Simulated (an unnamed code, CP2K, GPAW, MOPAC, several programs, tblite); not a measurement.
**Many methods on one cell: Cu₂WS₄ (P-42m)**

A 7-atom cell of Cu₂WS₄ (P-42m) from a materials database, relaxed with r2SCAN+rVV10 in the unnamed code, was computed with several methods. It is tetragonal, P-42m (No. 111); conventional cell a = 5.385 Å, c = 5.181 Å, 21.46 Å³ an atom. Cu is surrounded by 4 S at 2.30 Å and 2 W at 2.69 Å; W is surrounded by 4 S at 2.23 Å and 4 Cu at 2.69 Å; S is surrounded by 1 W at 2.23 Å and 2 Cu at 2.30 Å. The values are computed, spin-unpolarised, and not measurements.

```cif
data_structure
_symmetry_space_group_name_H-M 'P 1'
_symmetry_Int_Tables_number 1
_cell_length_a 5.3850
_cell_length_b 5.3850
_cell_length_c 5.1815
_cell_angle_alpha 90.000
_cell_angle_beta 90.000
_cell_angle_gamma 90.000
_cell_volume 150.25
loop_
_atom_site_label
_atom_site_type_symbol
_atom_site_fract_x
_atom_site_fract_y
_atom_site_fract_z
_atom_site_occupancy
Cu1 Cu 0.00000 0.50000 0.00000 1
Cu2 Cu 0.50000 0.00000 0.00000 1
W1 W 0.00000 0.00000 0.00000 1
S1 S 0.23942 0.76058 0.24887 1
S2 S 0.76058 0.76058 0.75113 1
S3 S 0.23942 0.23942 0.75113 1
S4 S 0.76058 0.23942 0.24887 1
```

Gaps and times are for a single point on this cell; volume and bulk modulus come from each method's own relaxation or energy curve at fixed shape, which is too stiff where a cell has free coordinates or axes. Times are rough, from shared hosts (Arm Neoverse V1), and each method has its own mesh and cell size. A double dagger marks a value from a curve with shape and coordinates held. PM7 (MOPAC) and PM6 (MOPAC): levels, charges or heat of formation failed a check of plausibility, so no values are given. PM6 (MOPAC), PM7 (MOPAC), GFN1-xTB (tblite), GFN2-xTB (tblite) treat a cluster of cells at its zone centre, which samples few k points: where these miss a band edge, the gap comes out too large for that reason alone. Gaps from k meshes are read at a limited set of points (mesh, symmetry points, PBE's band edges), so each method's own least gap may be somewhat smaller. xTB and the PM methods were fitted mostly to molecules, and can miss a solid's gap by electronvolts. Minimal bases can be far off for gaps. Curves at held shape can't give the bulk modulus of a layered or molecular crystal, so none is listed. GLLB-SC's gap includes the derivative discontinuity. d marks a direct gap, i an indirect one (no mark: not told apart), a dash a value that wasn't computed or didn't pass its checks.

```csv
method,kind,gap (eV),own volume (Å³/atom),bulk modulus (GPa),atoms computed,processor time
"light PBE (260 eV, its own mesh)",light plane-wave,1.34 i,–,–,7,3.3 s
GFN1-xTB (tblite),tight binding,2.24,22.76‡,–,56,–
GFN2-xTB (tblite),tight binding,1.35,23.07‡,–,56,–
PBE/SZV (CP2K),small basis,1.62 i,22.76‡,–,7,–
PM7 (MOPAC),semi-empirical,–,–,–,56,–
PBE,semilocal,1.33 i,–,–,7,33 s
PM6 (MOPAC),semi-empirical,–,–,–,56,–
PBE/DZVP (CP2K),small basis,1.34 i,22.22‡,–,7,–
GLLB-SC (GPAW),model potential,2.22,–,–,7,–
r2SCAN,semilocal,1.47 i,–,–,7,74 s
```

Against r2SCAN (1.47 eV) the nearest gap at the points sampled is that of GFN2-xTB (tblite) (-0.12 eV) and the farthest that of GFN1-xTB (tblite) (+0.77 eV). r2SCAN is only a yardstick of convenience: semilocal gaps usually lie below measured ones, which GLLB-SC and hybrids aim to mend.

Spin-orbit coupling is left out, which matters wherever the heavy atoms make up the band edges.
